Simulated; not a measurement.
# Hf2SnC: relaxation and properties

This session takes Hf2SnC and sets out to find the equilibrium cell.

Method: DFT PBE, scalar-relativistic, plane waves, PAW.

### 1 The system as given

The structure is hexagonal, space group P6_3/mmc (No. 194). The conventional cell has a = 3.327 Å, b = 3.327 Å, c = 14.416 Å, α = 90.00°, β = 90.00°, γ = 120.00°. Hf (site symmetry 3m) has 3 C at 2.27 Å as nearest neighbours. Sn (site symmetry -6m2) is surrounded by 6 Hf at 3.06 Å and 6 Sn at 3.33 Å. C (site symmetry -3m) has 6 Hf at 2.27 Å as nearest neighbours.

Structure file:

```cif
data_structure
_symmetry_space_group_name_H-M 'P6_3/mmc'
_symmetry_Int_Tables_number 194
_cell_length_a 3.3268
_cell_length_b 3.3268
_cell_length_c 14.4163
_cell_angle_alpha 90.000
_cell_angle_beta 90.000
_cell_angle_gamma 120.000
_cell_volume 138.18
loop_
_atom_site_label
_atom_site_type_symbol
_atom_site_symmetry_multiplicity
_atom_site_Wyckoff_symbol
_atom_site_fract_x
_atom_site_fract_y
_atom_site_fract_z
_atom_site_occupancy
Hf1 Hf 4 f 0.33333 0.66667 0.08439 1
Sn1 Sn 2 d 0.33333 0.66667 0.75000 1
C1 C 2 a 0.00000 0.00000 0.00000 1
```

The structure comes from the Materials Project (structure only).

### 2 A first look at the start

Input file input.yaml:

```yaml
crystal:
  lattice:
    - [3.3267918323, 0.0, 0.0]
    - [-1.6633959161, 2.8810862398, 0.0]
    - [0.0, 0.0, 14.41627952]
  atoms:
    - { symbol: Hf, position: [0.33333333, 0.66666667, 0.08438765] }
    - { symbol: Hf, position: [0.66666667, 0.33333333, 0.58438765] }
    - { symbol: Hf, position: [0.66666667, 0.33333333, 0.91561235] }
    - { symbol: Hf, position: [0.33333333, 0.66666667, 0.41561235] }
    - { symbol: Sn, position: [0.33333333, 0.66666667, 0.75] }
    - { symbol: Sn, position: [0.66666667, 0.33333333, 0.25] }
    - { symbol: C, position: [0.0, 0.0, 0.0] }
    - { symbol: C, position: [0.0, 0.0, 0.5] }
basis:
  ecutwfc: 420
kpoints:
  mp_grid: { grid: [6, 6, 2] }
hamiltonian:
  xc: pbe
scf:
  occupations: { method: gaussian, width: 0.1 }
output:
  forces: true
  stress: true
  eigenvalues: true
```

Launch:

```sh
$ dft run input.yaml --threads 2 --pin off --max-ram 5120MiB --backend cpu --events-out ev --progress --plain --runs-dir out
```

The program printed, cut to the lines that bear on the results:

```text
Warning: RAYON_NUM_THREADS=2 ignored (pool sized by the plan → 2); use --threads N
[...]
Pseudopotentials: kind: paw
Pseudopotential: Hf, paw, valence charge 26, recommended cutoff 420 eV (normal), Hf.paw
Pseudopotential: Sn, paw, valence charge 14, recommended cutoff 420 eV (normal), Sn.paw
Pseudopotential: C, paw, valence charge 4, recommended cutoff 420 eV (normal), C.paw
Functional definition: PBE
[...]
Crystal: 8 atoms, lattice volume = 138.177 Å³
Basis set: ecut = 420 eV, 2737 PW (Γ), exchange–correlation on 48×48×200 points (8 copies of the dense FFT grid, shifted against one another)
Bands: 84, of which v1, the nominal top of the filled ones, is band 70 counted from 1 (69 counted from 0)
Symmetry: 24 space group operations
Space group: P63/mmc (ITA 194), of the structure as read, at distance tolerance 5.2e-5 Å
k-points: 14 of 72
[...]
SCF iter   1: F=—  HF=-75441.644788 eV  |F-HF|=—  |Δ(HF+E_count)|=         —  Δρ=3.75e-3  dr2=8.49e-2  ethr=1.77e-3  ⟨swp⟩=5.9  Hψ=3916  notcnv=0  defer=1
[...]
SCF iter   8: F=-75441.630694 eV  HF=-75441.630694 eV  |F-HF|=3.03e-8  |Δ(HF+E_count)|=   1.69e-7  Δρ=4.16e-6  dr2=3.44e-8  ethr=7.14e-11  ⟨swp⟩=9.7  Hψ=5356  notcnv=0
[...]
SCF converged after 8 iterations
Free energy (F): -75441.630694 eV
[...]
E sigma→0 (E₀):  -75441.615411 eV
Entropy (-TS):   -0.030565 eV (-3.821 meV/atom)
Fermi energy:    18.560519 eV
[...]
--- Forces (eV/Å), atoms counted from 1 ---
  atom   1  Hf    -0.00000000    -0.00000000     0.07637219
  atom   2  Hf     0.00000000     0.00000000     0.07637219
  atom   3  Hf     0.00000000     0.00000000    -0.07637219
  atom   4  Hf    -0.00000000    -0.00000000    -0.07637219
  atom   5  Sn    -0.00000000    -0.00000000     0.00000000
  atom   6  Sn     0.00000000     0.00000000     0.00000000
  atom   7  C     -0.00000000     0.00000000     0.00000000
  atom   8  C      0.00000000     0.00000000     0.00000000
[...]
--- Stress (GPa, compression-positive) ---
        3.318595       0.000000       0.000000
        0.000000       3.318595       0.000000
        0.000000       0.000000       1.612027
  P = ⅓ Tr σ = 2.7497 GPa (27.497 kbar)
--- Band table (eV; the first three rows and the last of 14) ---
[...]
```

It took 6.6 s on 2 threads of Intel Xeon at 2.70GHz, shared host; peak memory 0.56 GiB.

Read-out: pressure 2.7 GPa, largest force 0.08 eV/Å, gap on this mesh none (metal). By this gap the next run takes a mesh of 12×12×4.

### 3 The relaxation

input.yaml, as its differences from that of step 2:

```diff
@@ -17,3 +17,3 @@
 kpoints:
-  mp_grid: { grid: [6, 6, 2] }
+  mp_grid: { grid: [12, 12, 4] }
 hamiltonian:
@@ -26 +26,10 @@
   eigenvalues: true
+  write_density: true
+  write_potential: true
+  elf: true
+  volumetric_format: npy
+relax:
+  adjacent_minimum: "off"
+  f_tol: 0.005
+  max_steps: 80
+  cell: { stress_tol: 0.05 }
```

Launch:

```sh
$ dft run input.yaml --threads 2 --pin off --max-ram 5120MiB --backend cpu --events-out ev --progress --plain --runs-dir out
```

The program printed:

```text
Warning: RAYON_NUM_THREADS=2 ignored (pool sized by the plan → 2); use --threads N
Engine: dft, x86_64-unknown-linux-gnu
[... 5 set-up lines as earlier in the session ...]
  parameter kappa = 0.804
  parameter beta = 0.06672455060314922
  exchange = pbe_x(kappa = kappa, mu = beta*pi^2/3)
  correlation = pbe_c(beta = beta)
Crystal: 8 atoms, lattice volume = 138.177 Å³
Basis set: ecut = 420 eV, 2737 PW (Γ), exchange–correlation on 48×48×200 points (8 copies of the dense FFT grid, shifted against one another)
Bands: 84, of which v1, the nominal top of the filled ones, is band 70 counted from 1 (69 counted from 0)
[... 2 set-up lines as earlier in the session ...]
k-points: 57 of 576
Non-local potential: Hf, projectors of the file, l = 0: 3, l = 1: 2, l = 2: 2, l = 3: 3
Non-local potential: Sn, projectors of the file, l = 0: 2, l = 1: 2, l = 2: 2, l = 3: 2
Non-local potential: C, projectors of the file, l = 0: 2, l = 1: 2, l = 2: 1
PAW form: soft (Blöchl's): semilocal exchange-correlation on the pseudo side does not see the compensation charge
PAW one-centre angular grid: Hf, 590 points (default); XC on 64 Gauss nodes
PAW one-centre angular grid: Sn, 590 points (default); XC on 64 Gauss nodes
PAW one-centre angular grid: C, 110 points (default); XC on 64 Gauss nodes
Initial density: superposition of atomic densities (neutral atoms: chi_scale 0, normalization atom), corrected by the library's trained network
Initial wavefunctions: pseudopotential atomic-orbital guess
Functional: x = pbe(κ = 0.804, μ = 0.2195149727645171), c = pbe(β = 0.06672455060314922)
SCF iter   1: F=—  HF=-75441.760292 eV  |F-HF|=—  |Δ(HF+E_count)|=         —  Δρ=3.04e-3  dr2=3.46e-2  ethr=1.77e-3  ⟨swp⟩=5.9  Hψ=15938  notcnv=0  defer=11
preconditioner: auto → Kerker (q_TF=auto, 2.734 Å⁻¹)  [metal: Δε(μ)=0.010 eV  Ē_g=18.011 eV  σ=0.100 eV  W_gap=0.05  n_scr=54 (ndim 8)  ℏωp=36.3 eV  f_vac=0.000  D(μ)=4.45/eV (n_scr^D=40)]
SCF iter   2: F=—  HF=-75441.757260 eV  |F-HF|=—  |Δ(HF+E_count)|=   3.03e-3  Δρ=1.75e-3  dr2=1.52e-2  ethr=2.47e-5  ⟨swp⟩=2.0  Hψ=5828  notcnv=0  defer=20
SCF iter   3: F=—  HF=-75441.755340 eV  |F-HF|=—  |Δ(HF+E_count)|=   1.92e-3  Δρ=4.57e-4  dr2=1.31e-3  ethr=1.09e-5  ⟨swp⟩=2.0  Hψ=5121  notcnv=0  defer=20
SCF iter   4: F=—  HF=-75441.754996 eV  |F-HF|=—  |Δ(HF+E_count)|=   3.44e-4  Δρ=3.09e-4  dr2=2.03e-4  ethr=9.34e-7  ⟨swp⟩=2.0  Hψ=8353  notcnv=0  defer=20
SCF iter   5: F=—  HF=-75441.754923 eV  |F-HF|=—  |Δ(HF+E_count)|=   7.24e-5  Δρ=1.39e-4  dr2=3.20e-5  ethr=1.45e-7  ⟨swp⟩=2.0  Hψ=6872  notcnv=0  defer=20
SCF iter   6: F=—  HF=-75441.754865 eV  |F-HF|=—  |Δ(HF+E_count)|=   5.85e-5  Δρ=3.08e-5  dr2=2.16e-6  ethr=2.29e-8  ⟨swp⟩=2.0  Hψ=6867  notcnv=0  defer=20
SCF iter   7: F=—  HF=-75441.754865 eV  |F-HF|=—  |Δ(HF+E_count)|=   1.73e-7  Δρ=1.09e-5  dr2=2.16e-7  ethr=1.54e-9  ⟨swp⟩=2.0  Hψ=8354  notcnv=0  defer=20
SCF iter   8: F=-75441.754865 eV  HF=-75441.754865 eV  |F-HF|=1.70e-8  |Δ(HF+E_count)|=   6.76e-8  Δρ=3.45e-6  dr2=2.06e-8  ethr=7.14e-11  ⟨swp⟩=13.5  Hψ=37188  notcnv=0
SCF 1 converged in 8 iterations: F = -75441.754865 eV  dr2 = 2.06e-8
relax step   1: F+E_penalty+E_count = -75441.75486495 eV  Δ(F+E_penalty+E_count) = +0.000e0 eV  max|allowed force component| = 2.020e-1 eV/Å  Δτ_max = 0.0000 Å  P = +2.670 GPa  Ω = 138.177 Å³  (8 SCF iters, dr2 threshold 1.00e-7 eV, accepted)
[... 14 lines left out ...]
relax step   2: F+E_penalty+E_count = -75441.74904982 eV  Δ(F+E_penalty+E_count) = +5.815e-3 eV  max|allowed force component| = 7.023e-2 eV/Å  Δτ_max = 0.0015 Å  P = -2.617 GPa  Ω = 143.024 Å³  energy of the carried Pulay correction = -3.736e-3 eV  (7 SCF iters, dr2 threshold 8.00e-7 eV, rejected (line search))
[... 15 lines left out ...]
relax step   3: F+E_penalty+E_count = -75441.77246081 eV  Δ(F+E_penalty+E_count) = -1.760e-2 eV  max|allowed force component| = 1.203e-2 eV/Å  Δτ_max = 0.0035 Å  P = -0.069 GPa  Ω = 140.432 Å³  energy of the carried Pulay correction = -1.755e-3 eV  (10 SCF iters, accepted)
[... 11 lines left out ...]
relax step   4: F+E_penalty+E_count = -75441.77244916 eV  Δ(F+E_penalty+E_count) = +1.165e-5 eV  max|allowed force component| = 1.475e-2 eV/Å  Δτ_max = 0.0013 Å  P = -0.016 GPa  Ω = 140.447 Å³  energy of the carried Pulay correction = -1.766e-3 eV  (6 SCF iters, dr2 threshold 7.23e-8 eV, rejected (line search))
[... 13 lines left out ...]
relax step   5: F+E_penalty+E_count = -75441.77255345 eV  Δ(F+E_penalty+E_count) = -9.263e-5 eV  max|allowed force component| = 6.423e-4 eV/Å  Δτ_max = 0.0004 Å  P = -0.004 GPa  Ω = 140.396 Å³  energy of the carried Pulay correction = -1.727e-3 eV  (8 SCF iters, accepted)
[... 10 lines left out ...]
relax step   6: F+E_penalty+E_count = -75441.77432664 eV  Δ(F+E_penalty+E_count) = -1.773e-3 eV  max|allowed force component| = 1.032e-3 eV/Å  Δτ_max = 0.0000 Å  P = +0.004 GPa  Ω = 140.396 Å³  stress off target by 1.58e-2 GPa  SCF on the basis re-selected at this cell (its energy is not comparable with the rows above)  (6 SCF iters)
basis re-selected at this cell: Δ(F+E_penalty+E_count) = -1.773e-3 eV, ΔP = +0.008 GPa vs the last step (what re-selecting the basis moved, of the pressure what is left beyond the Pulay correction that the steps carried, after the strain that the cell walked since its last selection, with what the two solves' SCF thresholds leave and, on support functions, any second-order correction that the steps lacked; it is no measure of the basis error at this ecutwfc). This SCF's stress stands 1.58e-2 GPa from its target on what of the cell is left free (relax.cell.stress_tol is 5.00e-2 GPa) and its largest allowed force component is 1.03e-3 eV/Å (relax.f_tol is 5.00e-3 eV/Å): within both
SCF converged after 6 iterations
Free energy (F): -75441.774327 eV
Harris-Foulkes:  -75441.774327 eV  (|F-HF|=1.46e-11)
Internal energy: -75441.751713 eV  (E = F + TS)
E sigma→0 (E₀):  -75441.763020 eV
Entropy (-TS):   -0.022614 eV (-2.827 meV/atom)
Fermi energy:    18.260192 eV
--- Per-component energies (eV) ---
  E_band       = 86.267504
  E_kinetic    = 2247.732630
  E_local      = -24613.488133  (includes V_loc(G=0)·N_el)
  E_nonlocal   = -4987.871115
  E_hartree    = 11926.771189
  E_xc         = -2063.672712
  E_vxc        = -1380.051015  (∫ρ·V_xc dr)
  E_paw        = -36182.868824  (= ΣΔE_a)
  E_vpaw       = 4966.402688  (= ΣTr[D̂ρ^β])
  E_aug_tail   = 0.000007  (compensation charges beyond the density's cutoff)
  E_ewald      = -21768.354754
  E_smearing   = -0.022614  (= −TS)
  E_closure    = 0.000000  (closes the sum)
  Σ components = -75441.774327   (vs F -75441.774327, Δ=0.00e0)
--- Forces (eV/Å), atoms counted from 1 ---
  atom   1  Hf     0.00000000     0.00000000    -0.00103155
  atom   2  Hf    -0.00000000    -0.00000000    -0.00103155
  atom   3  Hf    -0.00000000    -0.00000000     0.00103155
  atom   4  Hf     0.00000000     0.00000000     0.00103155
  atom   5  Sn    -0.00000000    -0.00000000    -0.00000000
  atom   6  Sn     0.00000000     0.00000000     0.00000000
  atom   7  C      0.00000000    -0.00000000     0.00000000
  atom   8  C      0.00000000    -0.00000000     0.00000000
  max |Σ_I F_I| component: 4.16e-17 eV/Å
--- Stress (GPa, compression-positive) ---
        0.013731      -0.000000       0.000000
       -0.000000       0.013731      -0.000000
        0.000000      -0.000000      -0.015757
  P = ⅓ Tr σ = 0.0039 GPa (0.039 kbar)
--- Band table (eV; the first three rows and the last of 57) ---
  k-point 0: bands = ["-43.6826", "-43.6826", "-43.6433", "-43.6433", "-12.7449", "-12.7395", "-12.2641", "-12.2579", "-12.2018", "-12.2018", "-12.2018", "-12.2018", "-12.1301", "-12.1301", "-12.1300", "-12.1300", "-3.2336", "-3.2336", "-3.2336", "-3.2336", "-3.1383", "-3.1379", "-3.0795", "-3.0795", "-3.0795", "-3.0795", "5.9975", "6.0864", "6.3340", "6.3343", "6.3453", "6.3453", "6.3464", "6.3464", "6.3611", "6.3611", "6.3611", "6.3611", "6.3705", "6.3707", "6.3817", "6.3823", "6.3950", "6.3950", "6.3963", "6.3963", "6.4009", "6.4009", "6.4010", "6.4010", "6.4373", "6.4373", "6.4403", "6.4403", "6.6222", "6.8399", "7.9331", "8.6046", "11.7281", "12.8030", "14.4330", "15.1430", "15.1430", "15.1728", "15.1728", "15.7417", "18.2859", "18.9907", "19.1025", "19.1025", "19.1486", "19.1486", "20.4566", "20.4566", "20.8528", "20.8528", "21.3937", "21.9055", "21.9055", "21.9292", "21.9867", "21.9867", "22.0005", "23.3525"]
[... 3 lines left out ...]
--- Relaxed structure (5 steps of the walk, 3 accepted, 1 SCFs on fresh bases) ---
  F+E_penalty+E_count = -75441.77432664 eV   max|allowed force component| = 1.032e-3 eV/Å   (the final SCF, on the basis selected at the relaxed cell)
  cell:  # Å, volume = 140.3956 Å³
    - [3.3454673442075724, -2.902945213925072e-11, 0.0]
    - [-1.6727336720786459, 2.897259707629531, 0.0]
    - [0.0, 0.0, 14.484695221263747]
  atoms:
    - { symbol: Hf, position: [0.33333333333333326, 0.6666666666666667, 0.08459952914832682] }
    - { symbol: Hf, position: [0.6666666666666665, 0.3333333333333334, 0.5845995291483268] }
    - { symbol: Hf, position: [0.6666666666666665, 0.3333333333333334, 0.9154004708516732] }
    - { symbol: Hf, position: [0.33333333333333326, 0.6666666666666667, 0.41540047085167325] }
    - { symbol: Sn, position: [0.33333333333333326, 0.6666666666666667, 0.7499999999999999] }
    - { symbol: Sn, position: [0.6666666666666665, 0.3333333333333334, 0.25] }
    - { symbol: C, position: [-8.631050866614304e-35, 1.7147042863462037e-35, 7.520679458117946e-21] }
    - { symbol: C, position: [-8.654038489540447e-35, 2.2717655773697892e-35, 0.5] }
```

Run time: 3 min. Hardware: 2 threads of Intel Xeon at 2.70GHz, shared host; peak memory 0.84 GiB.

The steps of the relaxation:

```
step  E - E(step 1) (eV/cell)  largest force component (eV/Å)  pressure (GPa)  volume (Å³)
   1                   0.0000                          0.2020            2.67       138.18
   2                   0.0058                          0.0702           -2.62       143.02
   3                  -0.0176                          0.0120           -0.07       140.43
   4                  -0.0176                          0.0147           -0.02       140.45
   5                  -0.0177                          0.0006            0.00       140.40
   6                  -0.0195                          0.0010            0.00       140.40
```

Step 1 is the start. Step 6 repeats the geometry before it on a plane-wave basis chosen anew for that cell, so its energy need not be comparable with the rows above. Steps 2, 4 were tried and not accepted.

|  | before | after | change |
| --- | --- | --- | --- |
| a (Å) | 3.327 | 3.345 | +0.6 % |
| b (Å) | 3.327 | 3.345 | +0.6 % |
| c (Å) | 14.416 | 14.485 | +0.5 % |
| volume (Å³/atom) | 17.27 | 17.55 | +1.6 % |
| shortest distance (Å) | 2.274 | 2.287 | +0.6 % |
| space group (0.01 Å) | P6_3/mmc | P6_3/mmc | same |

Forces and stress were held to the start's 24 operations: a distortion of lower symmetry was not tested.

Density in a lattice plane of the grid's cell (edges 3.35 and 14.48 Å, at 0.333 of the third edge), which holds Hf and Sn.

Ten even steps from '0' (0.14 e/Å³) to '9' (26.15 e/Å³):
```
000141
000292
000000
000000
000000
000000
000000
000292
000141
000000
000000
000000
000000
000000
000151
000000
000000
000000
000000
000000
```
Columns run along the first of these edges and rows up along the second, over one cell in 6 and 20 even steps from the bottom left corner. Atoms in the plane (fractional): Hf at (0.67, 0.58), Hf at (0.67, 0.92), Sn at (0.67, 0.25).

ELF in the same plane.

Values, 12 rows by 6 columns:
```
0.15 0.28 0.17 0.79 0.78 0.80
0.36 0.51 0.36 0.13 0.11 0.13
0.29 0.30 0.30 0.38 0.40 0.39
0.36 0.51 0.36 0.14 0.13 0.13
0.15 0.28 0.17 0.79 0.79 0.80
0.55 0.67 0.54 0.20 0.13 0.20
0.15 0.28 0.17 0.19 0.36 0.19
0.36 0.19 0.36 0.54 0.51 0.54
0.29 0.32 0.30 0.12 0.00 0.12
0.36 0.18 0.36 0.55 0.52 0.55
0.15 0.28 0.17 0.19 0.36 0.19
0.56 0.68 0.56 0.19 0.11 0.20
```
Columns run along the first of these edges and rows up along the second, over one cell in 6 and 12 even steps from the bottom left corner. Atoms in the plane (fractional): Hf at (0.67, 0.58), Hf at (0.67, 0.92), Sn at (0.67, 0.25).

Both are smooth fields of the valence electrons: close to the nuclei they are not physical.

Maxima of ELF outside the ion cores: 0.80 in the shell around C, 0.7 Å from C; 0.67 beside Sn, off the lines to its neighbours, 1.5 Å from Sn.

### 4 Results

```
                                                               quantity                                                                        value
                                                           relaxed cell  a = 3.345 Å, b = 3.345 Å, c = 14.485 Å, α = 90.00°, β = 90.00°, γ = 120.00°
                                                   space group (0.01 Å)                                                           P6_3/mmc (No. 194)
                                                                 volume                                                                17.55 Å³/atom
formation energy (elements from runs with the same settings, not shown)                                                                -0.75 eV/atom
```

The relaxed volume is 1.6 % larger than at the start. Spin-orbit coupling is left out for Hf.
